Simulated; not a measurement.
**How the vibrations of HfH2 change with volume**

These are results of DFT PBEsol, scalar-relativistic, plane waves, PAW, not measurements. Cutoff 420 eV, 16×16×16 k-points (Γ-centred), Fermi-Dirac smearing of 0.15 eV. No spin polarisation. Phonons by linear response, acoustic sum rule imposed.

The cell, relaxed at this level:
Space group I4/mmm (No. 139). a = 3.456 Å, b = 3.456 Å, c = 4.265 Å, α = 90.00°, β = 90.00°, γ = 90.00°
```csv
atom,site,symmetry,x,y,z
Hf,2a,4/mmm,0.0000,0.0000,0.0000
H,4d,-4m2,0.0000,0.5000,0.2500
```

In a metal, frequencies depend on the k mesh and the smearing, soft modes most. Spin–orbit coupling is left out, which can shift energies with elements as heavy as these.

Cells at 0.98 and 1.02 times the equilibrium volume were relaxed in shape and atoms as far as symmetry leaves them free; γ = −d ln ν / d ln V, modes matched by rank.

Question: Give the optical frequencies at Γ (cm⁻¹) at the three volumes and the mode Grüneisen parameters.

Answer:
```csv
0.98 V,V,1.02 V,γ,degeneracy
1114,1081,1048,1.51,2
1173,1147,1121,1.12,1
1284,1254,1225,1.17,2
1390,1364,1338,0.95,1
```

Question: What pressures hold the two strained cells, and what bulk modulus follows?

Answer: 3.17 GPa at 0.98 V and -2.88 GPa at 1.02 V, so B = −dP/d ln V ≈ 151 GPa.

Wall time of the runs, where recorded: PBEsol cell relaxation (3 atoms), 23 s; PBEsol fixed-volume relaxation (2 runs, 3 atoms), 24 to 32 s each; PBEsol phonon run (3 runs), 64 s to 1.7 min each. They ran on one thread of AMD EPYC 7R43 (Zen 3) or Intel Xeon 6975P-C (Granite Rapids). The times give a sense of scale, and aren't a controlled comparison. The hosts were shared, and the program was a development build.
